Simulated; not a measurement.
# TaRu: the cost of one run

Program: an electronic-structure code. Level of theory: DFT r2SCAN, scalar-relativistic, plane waves, PAW. These are calculated values, not measurements.

1 further run of the same task is left out (set aside as unsound or not needed).

**1. Starting point**

It takes space group P4/mmm (No. 123, tetragonal). The conventional cell has a = 3.043 Å, b = 3.043 Å, c = 3.394 Å, α = 90.00°, β = 90.00°, γ = 90.00°. Around Ta (site symmetry 4/mmm) lie 8 Ru at 2.74 Å and 4 Ta at 3.04 Å. Ru (site symmetry 4/mmm) has 8 Ta at 2.74 Å and 4 Ru at 3.04 Å in its first shell of neighbours.

Structure file:

```cif
data_structure
_symmetry_space_group_name_H-M 'P 1'
_symmetry_Int_Tables_number 1
_cell_length_a 3.0434
_cell_length_b 3.0434
_cell_length_c 3.3936
_cell_angle_alpha 90.000
_cell_angle_beta 90.000
_cell_angle_gamma 90.000
_cell_volume 31.43
loop_
_atom_site_label
_atom_site_type_symbol
_atom_site_fract_x
_atom_site_fract_y
_atom_site_fract_z
_atom_site_occupancy
Ta1 Ta 0.50000 0.50000 0.50000 1
Ru1 Ru 0.00000 0.00000 0.00000 1
```

It is the result of an earlier relaxation at this level (volume 15.72 Å³/atom; gap on the mesh: none (metal)).

The unstrained cell was computed beforehand with the same settings: E(σ→0) = -15835.7298 eV for 2 atoms, gap none (metal).

**2. At +1.5 %**

The input, input.yaml:

```yaml
crystal:
  lattice:
    - [3.0433954986, 0.0, 0.0]
    - [0.0, 3.0433954986, 0.0]
    - [0.0509040425, 0.0, 3.3936028353]
  atoms:
    - { symbol: Ta, position: [0.5, 0.5, 0.5] }
    - { symbol: Ru, position: [0.0, 0.0, 0.0] }
basis:
  ecutwfc: 500
kpoints:
  mp_grid: { grid: [18, 18, 16] }
hamiltonian:
  xc: r2scan
scf:
  occupations: { method: gaussian, width: 0.1 }
output:
  forces: true
  stress: true
  eigenvalues: true
  write_density: true
  write_potential: true
  elf: true
  volumetric_format: npy
```

On the command line:

```bash
dft run input.yaml --threads 1 --pin off --max-ram 2560MiB --backend cpu --events-out ev --progress --plain --runs-dir out
```

What time and memory should one allow on 1 thread of Intel Xeon at 2.50GHz (Skylake/Cascade Lake), shared host?

About 4.5 min, with a peak of 1.1 GiB.
